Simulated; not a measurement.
# In2SbAs (R3m): band structure with HSE06

Aim: the band structure of In2SbAs with HSE06.

Program: an electronic-structure code. These are calculated values, not measurements. Logs are shortened: lines on timing, memory, paths and dates and some standing lists are left out, and cuts for length are marked.

## (1) The crystal as given

Symmetry: R3m, No. 160, trigonal system. Conventional cell: a = 4.540 Å, b = 4.540 Å, c = 22.204 Å, α = 90.00°, β = 90.00°, γ = 120.00°. Sb (site symmetry 3m) is surrounded by 4 In at 2.82 to 2.88 Å. In (site symmetry 3m) is surrounded by 3 As at 2.74 Å and 1 Sb at 2.88 Å. In (site symmetry 3m) is surrounded by 1 As at 2.67 Å and 3 Sb at 2.82 Å. As (site symmetry 3m) has 4 In at 2.67 to 2.74 Å as nearest neighbours.

The cell comes from a database or a generator and needn't be the stable form of this composition.

## (2) Band structure, HSE06

input

```
crystal:
  lattice:
    - [2.2698330372, 1.3104887151, 7.4013705548]
    - [-2.2698330372, 1.3104887151, 7.4013705548]
    - [0.0, -2.6209774301, 7.4013705548]
  atoms:
    - { symbol: Sb, position: [0.624691, 0.624691, 0.624691] }
    - { symbol: In, position: [0.495133, 0.495133, 0.495133] }
    - { symbol: In, position: [0.004911, 0.004911, 0.004911] }
    - { symbol: As, position: [0.125265, 0.125265, 0.125265] }
hamiltonian:
  xc: hse06
  pseudopotentials: { kind: paw }
kpoints:
  mp_grid: { grid: [6, 6, 6] }
  band_path:
    path:
      - [[0.0, 0.0, 0.0], [0.5, 0.0, 0.0], [0.5, 0.1875668943, -0.1875668943]]
      - [[0.8124331057, 0.5, 0.1875668943], [0.5, 0.5, 0.5], [0.0, 0.0, 0.0], [0.3437834471, 0.0, -0.3437834471]]
      - [[0.6562165529, 0.3437834471, 0.0], [0.5, 0.5, 0.0], [0.6562165529, 0.6562165529, 0.1875668943], [0.5, 0.5, 0.5]]
      - [[0.5, 0.0, 0.0], [0.8124331057, 0.3437834471, 0.3437834471]]
    npoints: 4
scf:
  occupations: { method: fermi_dirac, width: 0.05 }
  n_extra_bands: 10
output:
  forces: true
  stress: true
  eigenvalues: true
  fatbands: false
  write_density: true
  write_potential: true
  elf: true
  volumetric_format: npy
```

Potentials or basis: built-in PAW.

Standard output:

```text
Warning: output.stress: scf.convergence.dr2_threshold = 1e-7 eV (the SCF's general default) is looser than the 4e-10 eV advised for a printed stress (1e-10 eV for each atom of the cell: 4). What an SCF threshold leaves in a stress goes as its square root, and in the free energy as the threshold itself, and one threshold admits the most on a small cell: of the crystals measured, under no hybrid functional and no lock of the moments, on runs that ended without the residual-converged pass, on stresses that held no estimate of that error, the worst erred by over 100 MPa in a component at 1e-7 eV an atom and by under 5 at 1e-10. Set scf.convergence.dr2_threshold to 4e-10 eV or tighter. The threshold is an SCF's pass mark: one that does not reach it within its budget of iterations ends unconverged, or closes short of it on a stop that the run arms, and scf.convergence.dr2_threshold's page says what that costs each kind of run
Warning: output.stress: scf.exx.energy_threshold = 1e-6 eV is looser than the 4e-8 eV advised for a stress under a hybrid functional (1e-8 eV for each atom of the cell: 4). Every SCF of the exchange loop can meet its threshold on dr2 while the loop round them stops early: no threshold on dr2 bounds what that leaves in the stress. Set scf.exx.energy_threshold to 4e-8 eV or tighter. The threshold is the loop's pass mark: a loop that does not reach it within its budget of cycles ends unconverged, and scf.exx.energy_threshold's page has the law
basis.fft_grid_basis auto: the FFT boxes are laid along the combinations [[1, -1, 0], [0, 1, 0], [0, -1, 1]] of the cell's own vectors, 4.540, 7.852 and 4.540 Å long. The dense box has 32×54×32 points. Along the cell's own vectors, as sized, it would have 54×54×54, 2.85 times as many. Of the 6 symmetry operations that the crystal satisfies within crystal.symmetry.tolerance (time reversal apart; of a slab, those that keep its plane) the dense box along the cell's own vectors carries 6, and the one as laid loses 4 of those. basis.fft_grid_basis: typed keeps the cell's own vectors: state it where this run's energies or levels are differenced outside the engine with another run's, or held beside a run that keeps those vectors. Those combinations have planes normal to reciprocal vector 3, as the cell's own vectors have. Each planar average written beside output.write_density, output.write_potential has a row for each plane of the box: 32. The volumetric files lie along those combinations, not along the cell's own vectors: a cube or XSF file states them, and fields.json those of NumPy files.
scf.n_extra_bands = 10 over 28 filled bands (N_el = 56.0): the run solves 38 bands
GPUs: using 1 of 1 available (devices: 1).
Engine: dft, x86_64-unknown-linux-gnu
Pseudopotentials: kind: paw
Pseudopotential: Sb, paw, valence charge 15, recommended cutoff 420 eV (normal), Sb.paw
Pseudopotential: In, paw, valence charge 13, recommended cutoff 420 eV (normal), In.paw
Pseudopotential: As, paw, valence charge 15, recommended cutoff 420 eV (normal), As.paw
Functional definition: HSE06
  parameter a = 0.25
  parameter omega = 0.11/bohr
  exchange = pbe_x - a*pbe_x_sr(omega) + a*exact_x_sr(omega)
  correlation = pbe_c
device memory: the entry about to start is reckoned to put 1.8 GiB on a device that reports 35.4 GiB free (of which the cap on the GPU budget leaves the run 18.0 GiB)
GPU FFT provider: cuFFT
GPU libraries: cuBLAS 13.8.2, cuFFT 12.4.0, cuSOLVER 12.3.4
Crystal: 4 atoms, lattice volume = 132.096 Å³
Basis set: ecut = 420 eV, 2575 PW (Γ), FFT grids on a1−a2, a2, −a2+a3, exchange–correlation on 64×108×64 points (8 copies of the dense FFT grid, shifted against one another)
Bands: 38, of which v1, the nominal top of the filled ones, is band 28 counted from 1 (27 counted from 0)
Symmetry: 6 space group operations
Space group: R3m (ITA 160), of the structure as read, at distance tolerance 5.1e-5 Å
k-points: 32 of 216 (time reversal used)
Non-local potential: Sb, projectors of the file, l = 0: 2, l = 1: 2, l = 2: 2, l = 3: 2
Non-local potential: In, projectors of the file, l = 0: 2, l = 1: 2, l = 2: 2, l = 3: 2
Non-local potential: As, projectors of the file, l = 0: 2, l = 1: 2, l = 2: 3, l = 3: 1
PAW form: soft (Blöchl's): semilocal exchange-correlation on the pseudo side does not see the compensation charge
[... 73 lines left out ...]
E sigma→0 (E₀):  -22550.413538 eV
Entropy (-TS):   -0.001252 eV (-0.313 meV/atom)
Fermi energy:    6.590728 eV
--- Per-component energies (eV) ---
  E_band       = -735.869184
  E_kinetic    = 793.112662
  E_local      = -6689.032600  (includes V_loc(G=0)·N_el)
  E_nonlocal   = 426.046133
  E_hartree    = 3052.503377
  E_xc         = -515.155077
  E_vxc        = -297.597787  (∫ρ·V_xc dr)
  E_exx        = -166.140213  (= α·E_x^exact, valence–valence)
  E_paw        = -14702.610922  (= ΣΔE_a)
  E_vpaw       = -741.124554  (= ΣTr[D̂ρ^β])
  E_aug_tail   = 0.000059  (compensation charges beyond the density's cutoff)
  E_ewald      = -4749.423854
  E_core_change = 0.287524  (= ΣΔE_core)
  E_smearing   = -0.001252  (= −TS)
  E_closure    = -0.000000  (closes the sum)
  Σ components = -22550.414164   (vs F -22550.414164, Δ=0.00e0)
--- Forces (eV/Å), atoms counted from 1 ---
  atom   1  Sb    -0.00000000     0.00000000     0.00597636
  atom   2  In     0.00000000     0.00000000     0.05983954
  atom   3  In     0.00000000    -0.00000000    -0.04964333
  atom   4  As     0.00000000    -0.00000000    -0.01620170
  max |Σ_I F_I| component: 2.91e-5 eV/Å
--- Stress (GPa, compression-positive) ---
       -1.782075       0.000000       0.000000
        0.000000      -1.782075       0.000000
        0.000000       0.000000      -1.712890
  P = ⅓ Tr σ = -1.7590 GPa (-17.590 kbar)
--- Band table (eV; the first three rows and the last of 32) ---
  k-point 0: bands = ["-32.3009", "-32.3009", "-32.2933", "-32.2897", "-32.2897", "-24.0992", "-24.0935", "-24.0935", "-24.0738", "-24.0738", "-10.0140", "-9.9662", "-9.9662", "-9.8975", "-9.8975", "-9.7621", "-9.7225", "-9.7225", "-9.6418", "-9.6418", "-5.8178", "-3.9920", "0.5347", "5.2221", "5.2221", "6.0348", "6.3510", "6.5488", "6.5488", "7.9208", "10.4217", "10.4217", "10.4687", "11.2427", "11.2427", "13.3388", "13.6776", "15.4438"]
  k-point 1: bands = ["-32.3010", "-32.3009", "-32.2933", "-32.2897", "-32.2897", "-24.0989", "-24.0936", "-24.0933", "-24.0738", "-24.0734", "-10.0173", "-9.9705", "-9.9598", "-9.8998", "-9.8962", "-9.7604", "-9.7262", "-9.7165", "-9.6448", "-9.6417", "-5.6131", "-3.8140", "0.6223", "3.6951", "4.4422", "4.9547", "5.8846", "6.0317", "7.8906", "9.1051", "10.0565", "10.9238", "11.1638", "11.3581", "11.9669", "13.6393", "14.2153", "14.7458"]
  k-point 2: bands = ["-32.3010", "-32.3009", "-32.2933", "-32.2897", "-32.2897", "-24.0984", "-24.0938", "-24.0930", "-24.0738", "-24.0725", "-10.0317", "-9.9708", "-9.9485", "-9.9040", "-9.8922", "-9.7680", "-9.7236", "-9.7057", "-9.6505", "-9.6404", "-5.1119", "-3.4125", "0.5716", "2.0374", "3.1693", "4.5219", "4.8465", "5.2850", "8.6548", "9.2429", "10.1328", "11.6041", "12.1849", "12.3334", "13.2411", "13.2694", "13.7828", "14.6570"]
  k-point 31: bands = ["-32.3009", "-32.3009", "-32.2934", "-32.2897", "-32.2897", "-24.0992", "-24.0935", "-24.0935", "-24.0738", "-24.0738", "-10.0123", "-9.9656", "-9.9656", "-9.8969", "-9.8969", "-9.7643", "-9.7236", "-9.7236", "-9.6420", "-9.6420", "-5.6266", "-4.4338", "2.4980", "2.6962", "5.3770", "5.3770", "6.2412", "6.2412", "7.2365", "8.4975", "11.0889", "11.0889", "11.2054", "11.2054", "11.4088", "12.2829", "14.4354", "14.8349"]
```

bands.tsv:

```text
[... 63 lines left out ...]
5.190564	-38.891678	-38.891589	-38.884029	-38.880388	-38.880385	-30.688959	-30.684619	-30.683534	-30.664522	-30.662758	-16.632861	-16.560771	-16.535200	-16.497139	-16.480226	-16.362820	-16.309765	-16.291012	-16.243303	-16.229573	-11.387132	-9.749475	-6.154765	-5.970020	-2.553127	-2.490476	-1.772544	-1.217564	1.446704	2.005110	2.283367	4.458555	4.921292	7.040271	8.171127	8.492851	8.509133	9.485390
```

Run time: 4.8 min. Hardware: 1 × NVIDIA H100 80GB HBM3 with 2 threads of AMD EPYC 7R13 (Zen 3), shared host; peak memory 7.7 GiB.

What came out:

| Quantity | Value |
| --- | --- |
| Free energy | -22550.4142 eV |
| Pressure | -1.8 GPa |
| Largest force | 0.060 eV/Å |
| Band gap on the k mesh | none (metal or under the smearing width) |

Forces in eV/Å, atoms in the order of the input:
```
Sb   0.000  0.000  0.006
In   0.000  0.000  0.060
In   0.000  0.000 -0.050
As   0.000  0.000 -0.016
```

Levels at the corners of the path, in eV from the Fermi level:
| point | band 24 | band 25 | band 26 | band 27 | band 28 | band 29 | band 30 | band 31 | band 32 | band 33 |
| --- | --- | --- | --- | --- | --- | --- | --- | --- | --- | --- |
| Γ | -1.37 | -1.37 | -0.56 | -0.24 | -0.04 | -0.04 | 1.33 | 3.83 | 3.83 | 3.88 |
| L | -5.74 | -2.95 | -2.79 | -2.25 | -1.61 | 2.05 | 2.60 | 4.17 | 4.37 | 5.79 |
| B1 | -5.98 | -3.43 | -3.12 | -2.14 | -1.84 | 2.52 | 2.61 | 4.41 | 5.19 | 5.76 |
| B | -5.98 | -3.43 | -3.12 | -2.14 | -1.84 | 2.52 | 2.61 | 4.41 | 5.19 | 5.76 |
| Z | -3.89 | -1.21 | -1.21 | -0.35 | -0.35 | 0.65 | 1.91 | 4.50 | 4.50 | 4.61 |
| Γ | -1.37 | -1.37 | -0.56 | -0.24 | -0.04 | -0.04 | 1.33 | 3.83 | 3.83 | 3.88 |
| X | -5.98 | -3.51 | -3.08 | -2.20 | -1.85 | 2.35 | 3.18 | 4.16 | 4.88 | 5.83 |
| Q | -5.98 | -3.51 | -3.08 | -2.20 | -1.85 | 2.35 | 3.18 | 4.16 | 4.88 | 5.83 |
| F | -6.04 | -2.56 | -2.50 | -1.18 | -1.11 | 0.90 | 1.86 | 2.01 | 4.66 | 4.67 |
| P1 | -5.97 | -2.55 | -2.49 | -1.77 | -1.22 | 1.45 | 2.01 | 2.28 | 4.46 | 4.92 |
| Z | -3.89 | -1.21 | -1.21 | -0.35 | -0.35 | 0.65 | 1.91 | 4.50 | 4.50 | 4.61 |
| L | -5.74 | -2.95 | -2.79 | -2.25 | -1.61 | 2.05 | 2.60 | 4.17 | 4.37 | 5.79 |
| P | -5.97 | -2.55 | -2.49 | -1.77 | -1.22 | 1.45 | 2.01 | 2.28 | 4.46 | 4.92 |

Caveat: spin-orbit coupling is left out, which moves the levels of the heavy elements; the PAW data sets come from PBE, with cores solved anew for the run's functional, which leaves a small shift of forces and pressure; the thresholds are loose for stress.
